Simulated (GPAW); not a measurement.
Runs of GPAW 26.7.0 on SmBi. The structure is cubic, space group Fm-3m (No. 225). The conventional cell has a = 6.362 Å, b = 6.362 Å, c = 6.362 Å, α = 90.00°, β = 90.00°, γ = 90.00°. Around Bi (site symmetry m-3m) lie 6 Sm at 3.18 Å. Sm (site symmetry m-3m) is surrounded by 6 Bi at 3.18 Å. 

```tsv
task	level	potentials or basis	spin	U	k mesh	cutoff (eV)	maxiter	band path	band points	spin axis theta (degrees)	spin axis phi (degrees)	other keys	mesh quality	gap on the mesh (eV)	pressure (GPa)	moment (μB)
band structure	PBE+U	GPAW PAW data sets (gpaw-data 1.2.1), pw	collinear, ferromagnetic start	Sm f U = 4 eV	5 × 5 × 5	800	150	GXWKGLUWLK,UX	80	-	-	-	not flagged	-	6.7	5.71
single point	PBE	GPAW PAW data sets (gpaw-data 1.2.1), pw	collinear, ferromagnetic start	-	4 × 4 × 4	800	80	-	-	-	-	several, not listed	coarse	none	4.8	(a)
band structure	PBE	GPAW PAW data sets (gpaw-data 1.2.1), pw	collinear, ferromagnetic start, SOC	-	5 × 5 × 5	800	150	GXWKGLUWLK,UX	80	0	0	-	not flagged	-	4.7	5.52
single point	PBE	GPAW PAW data sets (gpaw-data 1.2.1), pw	collinear, ferromagnetic start	-	5 × 5 × 5	900	60	-	-	-	-	several, not listed	not flagged	none	4.7	5.52
```

Alike in all rows: cell as given; smearing fermi-dirac 0.05 eV.

Q: Estimate the missing entries.

A: (a) 5.54.

Caveats: some runs use coarse meshes; one-centre terms of the f shell are cut off; the magnetic or orbital state may not be the lowest; spin-orbit coupling is left out, which moves the levels of the heavy elements (some runs); without U or exact exchange the f levels are misplaced, which can close gaps and shift moments and volumes (some runs); spin-orbit coupling was added after a scalar SCF, so levels and gaps hold it while energy, forces, pressure and moments don't (some runs); this program's spin-orbit splittings come out too wide for heavy elements (some runs).

A k mesh can miss the band edges, and rows without SOC leave out spin-orbit coupling on Bi, Sm.

A gap of «none» marks a metal or a gap under the smearing width.

Wall-clock times with 2 atoms in the input: PBE single point (2 runs), 60 s to 1.7 min each; PBE band structure, 9 min; PBE+U band structure, 9.4 min. They ran on one thread of Arm Neoverse N1 or Arm Neoverse V1. Each time covers all that its run computed. The hosts were shared, so the times are rough.
